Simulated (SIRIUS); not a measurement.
# ZrB (Fm-3m) in SIRIUS: further runs

One crystal, ZrB, is run at these levels: PBE; tasks: band structure.

All numbers are computed with SIRIUS 7.12.0; they aren't measurements. Logs are shortened: lines on timing, memory, paths and dates and some standing lists are left out, and cuts for length are marked. The log counts tension as positive stress, the text compression.

### Step 1. The structure

The structure is cubic, space group Fm-3m (No. 225). The conventional cell has a = 4.650 Å, b = 4.650 Å, c = 4.650 Å, α = 90.00°, β = 90.00°, γ = 90.00°. Around Zr (site symmetry m-3m) lie 6 B at 2.33 Å. Around B (site symmetry m-3m) lie 6 Zr at 2.33 Å.

### Step 2. Band structure, PBE

Contents of sirius.json:

```json
{
  "control": {
    "processing_unit": "cpu",
    "std_evp_solver_name": "lapack",
    "gen_evp_solver_name": "lapack",
    "verbosity": 2,
    "print_forces": true,
    "ortho_rf": true,
    "use_second_variation": true,
    "rmt_max": 3.0,
    "num_bands_to_print": 17,
    "save_wf": true
  },
  "parameters": {
    "electronic_structure_method": "full_potential_lapwlo",
    "xc_functionals": ["XC_GGA_X_PBE", "XC_GGA_C_PBE"],
    "core_relativity": "dirac",
    "valence_relativity": "iora",
    "num_fv_states": 17,
    "smearing": "fermi_dirac",
    "smearing_width": 0.0018374661,
    "pw_cutoff": 20,
    "gk_cutoff": 3.71,
    "lmax_apw": 11,
    "lmax_rho": 8,
    "lmax_pot": 8,
    "num_mag_dims": 0,
    "auto_rmt": 0,
    "ngridk": [10, 10, 10],
    "shiftk": [0, 0, 0],
    "num_dft_iter": 80,
    "energy_tol": 1e-07,
    "density_tol": 1e-05,
    "use_symmetry": true
  },
  "settings": {"tol_ne": 1e-10},
  "iterative_solver": {"type": "exact"},
  "mixer": {"type": "anderson", "beta": 0.5, "max_history": 8},
  "unit_cell": {
    "lattice_vectors": [[0.0, 4.3936132398, 4.3936132398], [4.3936132398, 0.0, 4.3936132398], [4.3936132398, 4.3936132398, 0.0]],
    "atom_types": ["B", "Zr"],
    "atom_files": {"B": "B.json", "Zr": "Zr.json"},
    "atoms": {"B": [[0.5, 0.5, 0.5]], "Zr": [[0.0, 0.0, 0.0]]}
  }
}
```

Contents of B.json:

```json
{
  "name": "boron",
  "symbol": "B",
  "number": 5,
  "mass": 10.811,
  "rmin": 1e-06,
  "rmt": 1.75,
  "nrmt": 800,
  "rinf": 17.81,
  "core": "1s",
  "valence": [
    {"basis": [{"enu": 0.15, "dme": 0, "n": 0, "auto": 0}, {"enu": 0.15, "dme": 1, "n": 0, "auto": 0}]},
    {"l": 0, "n": 1, "basis": [{"enu": 0.1959, "dme": 0, "n": 0, "auto": 0}]},
    {"l": 1, "n": 2, "basis": [{"enu": 0.25, "dme": 0, "n": 0, "auto": 0}]},
    {"l": 2, "n": 3, "basis": [{"enu": 0.25, "dme": 0, "n": 0, "auto": 0}]},
    {"l": 3, "n": 4, "basis": [{"enu": 0.25, "dme": 0, "n": 0, "auto": 0}]}
  ],
  "lo": [
    {
      "l": 0,
      "basis": [{"enu": 0.1959, "dme": 0, "n": 0, "auto": 0}, {"enu": 0.1959, "dme": 1, "n": 0, "auto": 0}]
    },
    {
      "l": 0,
      "basis": [{"enu": 0.1959, "dme": 1, "n": 0, "auto": 0}, {"enu": 0.1959, "dme": 2, "n": 0, "auto": 0}]
    },
    {
      "l": 0,
      "basis": [{"enu": 0.1959, "dme": 0, "n": 0, "auto": 0}, {"enu": 4.1143, "dme": 0, "n": 0, "auto": 0}]
    },
    {"l": 1, "basis": [{"enu": 0.25, "dme": 0, "n": 0, "auto": 0}, {"enu": 0.25, "dme": 1, "n": 0, "auto": 0}]},
    {"l": 1, "basis": [{"enu": 0.25, "dme": 1, "n": 0, "auto": 0}, {"enu": 0.25, "dme": 2, "n": 0, "auto": 0}]},
    {"l": 1, "basis": [{"enu": 0.25, "dme": 0, "n": 0, "auto": 0}, {"enu": 4.7561, "dme": 0, "n": 0, "auto": 0}]},
    {"l": 2, "basis": [{"enu": 0.25, "dme": 0, "n": 0, "auto": 0}, {"enu": 0.25, "dme": 1, "n": 0, "auto": 0}]},
    {"l": 2, "basis": [{"enu": 0.25, "dme": 1, "n": 0, "auto": 0}, {"enu": 0.25, "dme": 2, "n": 0, "auto": 0}]},
    {"l": 2, "basis": [{"enu": 0.25, "dme": 0, "n": 0, "auto": 0}, {"enu": 5.3439, "dme": 0, "n": 0, "auto": 0}]},
    {"l": 3, "basis": [{"enu": 0.25, "dme": 0, "n": 0, "auto": 0}, {"enu": 0.25, "dme": 1, "n": 0, "auto": 0}]}
  ],
  "free_atom": [... radial grid and density of the free atom, the start of the SCF ...]
}
```

Contents of Zr.json:

```json
{
  "name": "zirconium",
  "symbol": "Zr",
  "number": 40,
  "mass": 91.224,
  "rmin": 1e-06,
  "rmt": 2.54,
  "nrmt": 800,
  "rinf": 17.42,
  "core": "1s2s2p3s3p3d",
  "valence": [
    {"basis": [{"enu": 0.15, "dme": 0, "n": 0, "auto": 0}, {"enu": 0.15, "dme": 1, "n": 0, "auto": 0}]},
    {"l": 0, "n": 1, "basis": [{"enu": 0.25, "dme": 0, "n": 0, "auto": 0}]},
    {"l": 1, "n": 2, "basis": [{"enu": 0.25, "dme": 0, "n": 0, "auto": 0}]},
    {"l": 2, "n": 3, "basis": [{"enu": 0.25, "dme": 0, "n": 0, "auto": 0}]},
    {"l": 3, "n": 4, "basis": [{"enu": 0.25, "dme": 0, "n": 0, "auto": 0}]}
  ],
  "lo": [
    {"l": 0, "basis": [{"enu": 0.25, "dme": 0, "n": 0, "auto": 0}, {"enu": 0.25, "dme": 1, "n": 0, "auto": 0}]},
    {
      "l": 0,
      "basis": [{"enu": -1.6112, "dme": 0, "n": 4, "auto": 1}, {"enu": -1.6112, "dme": 1, "n": 4, "auto": 1}]
    },
    {
      "l": 0,
      "basis": [{"enu": -1.6112, "dme": 1, "n": 4, "auto": 1}, {"enu": 0.25, "dme": 0, "n": 0, "auto": 0}]
    },
    {"l": 0, "basis": [{"enu": 0.25, "dme": 0, "n": 0, "auto": 0}, {"enu": 2.73, "dme": 0, "n": 0, "auto": 0}]},
    {"l": 1, "basis": [{"enu": 0.25, "dme": 0, "n": 0, "auto": 0}, {"enu": 0.25, "dme": 1, "n": 0, "auto": 0}]},
    {
      "l": 1,
      "basis": [{"enu": -0.8059, "dme": 0, "n": 4, "auto": 1}, {"enu": -0.8059, "dme": 1, "n": 4, "auto": 1}]
    },
    {
      "l": 1,
      "basis": [{"enu": -0.8059, "dme": 1, "n": 4, "auto": 1}, {"enu": 0.25, "dme": 0, "n": 0, "auto": 0}]
    },
    {"l": 1, "basis": [{"enu": 0.25, "dme": 0, "n": 0, "auto": 0}, {"enu": 3.102, "dme": 0, "n": 0, "auto": 0}]},
    {"l": 2, "basis": [{"enu": 0.25, "dme": 0, "n": 0, "auto": 0}, {"enu": 0.25, "dme": 1, "n": 0, "auto": 0}]},
    {"l": 2, "basis": [{"enu": 0.25, "dme": 1, "n": 0, "auto": 0}, {"enu": 0.25, "dme": 2, "n": 0, "auto": 0}]},
    {"l": 2, "basis": [{"enu": 0.25, "dme": 0, "n": 0, "auto": 0}, {"enu": 2.668, "dme": 0, "n": 0, "auto": 0}]},
    {"l": 3, "basis": [{"enu": 0.25, "dme": 0, "n": 0, "auto": 0}, {"enu": 0.25, "dme": 1, "n": 0, "auto": 0}]},
    {"l": 3, "basis": [{"enu": 0.25, "dme": 0, "n": 0, "auto": 0}, {"enu": 2.947, "dme": 0, "n": 0, "auto": 0}]}
  ],
  "free_atom": [... radial grid and density of the free atom, the start of the SCF ...]
}
```

Contents of sirius_start.json:

```json
{
  "control": {
    "processing_unit": "cpu",
    "std_evp_solver_name": "lapack",
    "gen_evp_solver_name": "lapack",
    "verbosity": 1,
    "print_forces": false,
    "ortho_rf": true,
    "use_second_variation": true,
    "rmt_max": 3.0,
    "num_bands_to_print": 17,
    "save_wf": false
  },
  "parameters": {
    "electronic_structure_method": "full_potential_lapwlo",
    "xc_functionals": ["XC_LDA_X", "XC_LDA_C_PW"],
    "core_relativity": "dirac",
    "valence_relativity": "iora",
    "num_fv_states": 17,
    "smearing": "fermi_dirac",
    "smearing_width": 0.0055123983,
    "pw_cutoff": 20,
    "gk_cutoff": 2.97,
    "lmax_apw": 11,
    "lmax_rho": 8,
    "lmax_pot": 8,
    "num_mag_dims": 0,
    "auto_rmt": 0,
    "ngridk": [4, 4, 4],
    "shiftk": [0, 0, 0],
    "num_dft_iter": 30,
    "energy_tol": 0.01,
    "density_tol": 0.05,
    "use_symmetry": true
  },
  "settings": {"tol_ne": 1e-10},
  "iterative_solver": {"type": "exact"},
  "mixer": {"type": "anderson", "beta": 0.5, "max_history": 8},
  "unit_cell": {
    "lattice_vectors": [[0.0, 4.3936132398, 4.3936132398], [4.3936132398, 0.0, 4.3936132398], [4.3936132398, 4.3936132398, 0.0]],
    "atom_types": ["B", "Zr"],
    "atom_files": {"B": "B.json", "Zr": "Zr.json"},
    "atoms": {"B": [[0.5, 0.5, 0.5]], "Zr": [[0.0, 0.0, 0.0]]}
  }
}
```

Contents of sirius_bands.json:

```json
{
  "control": {
    "processing_unit": "cpu",
    "std_evp_solver_name": "lapack",
    "gen_evp_solver_name": "lapack",
    "verbosity": 2,
    "print_forces": true,
    "ortho_rf": true,
    "use_second_variation": true,
    "rmt_max": 3.0,
    "num_bands_to_print": 17,
    "save_wf": true
  },
  "parameters": {
    "electronic_structure_method": "full_potential_lapwlo",
    "xc_functionals": ["XC_GGA_X_PBE", "XC_GGA_C_PBE"],
    "core_relativity": "dirac",
    "valence_relativity": "iora",
    "num_fv_states": 17,
    "smearing": "fermi_dirac",
    "smearing_width": 0.0018374661,
    "pw_cutoff": 20,
    "gk_cutoff": 3.71,
    "lmax_apw": 11,
    "lmax_rho": 8,
    "lmax_pot": 8,
    "num_mag_dims": 0,
    "auto_rmt": 0,
    "ngridk": [10, 10, 10],
    "shiftk": [0, 0, 0],
    "num_dft_iter": 80,
    "energy_tol": 1e-07,
    "density_tol": 1e-05,
    "use_symmetry": true
  },
  "settings": {"tol_ne": 1e-10},
  "iterative_solver": {"type": "exact"},
  "mixer": {"type": "anderson", "beta": 0.5, "max_history": 8},
  "unit_cell": {
    "lattice_vectors": [[0.0, 4.3936132398, 4.3936132398], [4.3936132398, 0.0, 4.3936132398], [4.3936132398, 4.3936132398, 0.0]],
    "atom_types": ["B", "Zr"],
    "atom_files": {"B": "B.json", "Zr": "Zr.json"},
    "atoms": {"B": [[0.5, 0.5, 0.5]], "Zr": [[0.0, 0.0, 0.0]]}
  },
  "kpoints_rel": {
    "G": [0.0, 0.0, 0.0],
    "K": [0.375, 0.375, 0.75],
    "L": [0.5, 0.5, 0.5],
    "U": [0.625, 0.25, 0.625],
    "W": [0.5, 0.25, 0.75],
    "X": [0.5, 0.0, 0.5]
  },
  "kpoints_path": ["G", "X", "W", "K", "G", "L", "U", "W", "L", "K"]
}
```

Potentials or basis: all-electron FP-LAPW, apw+lo standard.

The run is started by

```console
OMP_NUM_THREADS=1 sirius.scf --input=sirius_start.json --output=start.json
OMP_NUM_THREADS=1 sirius.scf --input=sirius.json --output=output.json --task=1
OMP_NUM_THREADS=1 sirius.scf --input=sirius_bands.json --output=bands_out.json --task=2
```

The program printed:

```text
[info] SIRIUS version : 7.12.0
[info] number of MPI ranks           : 1
[info] MPI grid                      : 1 1
[info] maximum number of OMP threads : 1
[fft] FFT context for density and potential
[fft] =====================================
[fft]   plane wave cutoff                     : 20
[fft]   grid size                             : 45 45 45   total : 91125
[fft]   grid limits                           : -22 22   -22 22   -22 22
[fft]   number of G-vectors within the cutoff : 22995
[fft]   number of G-shells                    : 639
[fft] FFT context for coarse grid
[fft] =====================================
[fft]   plane wave cutoff                     : 7.42
[fft]   grid size                             : 18 18 18   total : 5832
[fft]   grid limits                           : -8 9   -8 9   -8 9
[fft]   number of G-vectors within the cutoff : 1211
[fft]   number of G-shells                    : 51
[unit cell] lattice vectors
[unit cell]   a1 :       0.0000000000      4.3936132398      4.3936132398
[unit cell]   a2 :       4.3936132398      0.0000000000      4.3936132398
[unit cell]   a3 :       4.3936132398      4.3936132398      0.0000000000
[unit cell] reciprocal lattice vectors
[unit cell]   b1 :      -0.7150362315      0.7150362315      0.7150362315
[unit cell]   b2 :       0.7150362315     -0.7150362315      0.7150362315
[unit cell]   b3 :       0.7150362315      0.7150362315     -0.7150362315
[unit cell] unit cell volume :       169.62719029 [a.u.^3]
[unit cell] 1/sqrt(omega)    :         0.07678074
[unit cell] MT volume        :        91.09127067 (53.70%)
[unit cell] IT volume        :        78.53591962 (46.30%)
[unit cell] number of atom types : 2
[unit cell] type id : 0 symbol :  B mt_radius :   1.750000 num_atoms : 1
[unit cell] type id : 1 symbol : Zr mt_radius :   2.540000 num_atoms : 1
[unit cell] total number of atoms : 2
[unit cell] number of symmetry classes : 2
[unit cell] atom id  type id  class id             position                      vector_field
[... 374 lines left out ...]
[generate_core_charge_density]   n,l,k : 3 0 1  energy :         -14.22105616
[generate_core_charge_density]   n,l,k : 3 1 1  energy :         -11.36383707
[generate_core_charge_density]   n,l,k : 3 1 2  energy :         -10.86151336
[generate_core_charge_density]   n,l,k : 3 2 2  energy :          -5.82536731
[generate_core_charge_density]   n,l,k : 3 2 3  energy :          -5.73361599
[... 21 lines left out ...]
[find] valence_eval_sum               :      -4.22238326
[find] core_eval_sum                  :   -2133.98407825
[find] kinetic energy                 :    3744.30258570
[find] enuc                           :   -4385.78082793
[find] <rho|V^{XC}>                   :    -154.38290551
[find] <rho|E^{XC}>                   :    -118.53753818
[find] <mag|B^{XC}>                   :       0.00000000
[find] <rho|V^{H}>                    :   -5728.12614170
[find] smearing (-TS)                 :      -0.00031948
[find] SCF correction                 :       0.00001335
[find] Total energy                   :   -3624.07883792 (Ha),   -7248.15767584 (Ry)
[find] Free energy (E-TS)             :   -3624.07915740 (Ha),   -7248.15831480 (Ry)
[find] band gap (eV)                  :       0.00000000
[find] Efermi                         :       0.35601957
[find] iteration : 6, RMS (target) : 4.8435e-06 (1.0000e-05) , energy difference (target) : 1.7968e-08 (1.0000e-07)
[find] converged after 7 SCF iterations!
Warning in function "check_num_electrons" at src/density/density.cpp:1179
wrong number of electrons
  obtained value : 44.9999
  target value : 45
  difference : 0.000106039
  total core leakage : 0.00010411
    atom class : 0, core leakage : 9.9544e-05
    atom class : 1, core leakage : 4.56642e-06
[find] Charges and magnetic moments
[find] --------------------------------------------------------------------------------
[find] atom      charge    core leakage
[find] --------------------------------------------------------------------------------
[find]    0    3.919322    9.954397e-05
[find]    1   38.177679    4.566417e-06
[find] total core leakage    : 1.04110382e-04
[find] interstitial charge   : 2.902893
[find] total charge          : 44.999894
[find] Energy
[find] --------------------------------------------------------------------------------
[find] valence_eval_sum               :      -4.22238326
[find] core_eval_sum                  :   -2133.98407825
[find] kinetic energy                 :    3744.30258570
[find] enuc                           :   -4385.78082793
[find] <rho|V^{XC}>                   :    -154.38290551
[find] <rho|E^{XC}>                   :    -118.53753818
[find] <mag|B^{XC}>                   :       0.00000000
[find] <rho|V^{H}>                    :   -5728.12614170
[find] smearing (-TS)                 :      -0.00031948
[find] SCF correction                 :       0.00001335
[find] Total energy                   :   -3624.07883792 (Ha),   -7248.15767584 (Ry)
[find] Free energy (E-TS)             :   -3624.07915740 (Ha),   -7248.15831480 (Ry)
[find] band gap (eV)                  :       0.00000000
[find] Efermi                         :       0.35601957
[ground_state]
[ground_state] ==== total Forces in Ha/bohr =====
[ground_state] atom:    0, force:       0.0000000      0.0000000      0.0000000
[ground_state] atom:    1, force:       0.0000000      0.0000000      0.0000000
[ground_state] ==== contribution from density =====
[ground_state] atom:    0, force:       0.0000000      0.0000000      0.0000000
[ground_state] atom:    1, force:       0.0000000      0.0000000      0.0000000
[ground_state] ==== contribution from Hartree potential =====
[ground_state] atom:    0, force:       0.0000000      0.0000000      0.0000000
[ground_state] atom:    1, force:       0.0000000      0.0000000      0.0000000
[ground_state] ==== contribution from IBS =====
[ground_state] atom:    0, force:       0.0000000      0.0000000      0.0000000
[ground_state] atom:    1, force:       0.0000000      0.0000000      0.0000000
```

Run time: 82 s. Hardware: 1 thread of Arm Neoverse N1, shared host; peak memory 0.42 GiB.

What came out:

| Item | Value |
| --- | --- |
| Free energy | -98616.2177 eV |
| Band gap along the path | none (metal or under the smearing width) |
| All electrons inside the program's atomic spheres | Zr 38.18; B 3.92 (radii B 1.75, Zr 2.54 bohr) |

Levels at the corners of the path, in eV from the Fermi level:
```tsv
point	band 6	band 7	band 8	band 9	band 10	band 11
Γ	1.93	1.93	1.93	3.71	3.71	3.82
X	-1.11	-0.30	2.55	2.55	5.48	6.95
W	-0.96	-0.96	-0.96	5.21	5.21	6.96
K	-1.73	-0.71	0.28	3.22	6.06	7.29
Γ	1.93	1.93	1.93	3.71	3.71	3.82
L	-3.61	-1.41	-1.41	5.78	5.78	7.38
U	-1.73	-0.71	0.28	3.22	6.06	7.29
W	-0.96	-0.96	-0.96	5.21	5.21	6.96
L	-3.61	-1.41	-1.41	5.78	5.78	7.38
K	-1.73	-0.71	0.28	3.22	6.06	7.29
```

(Continued in part 2 of 2.)
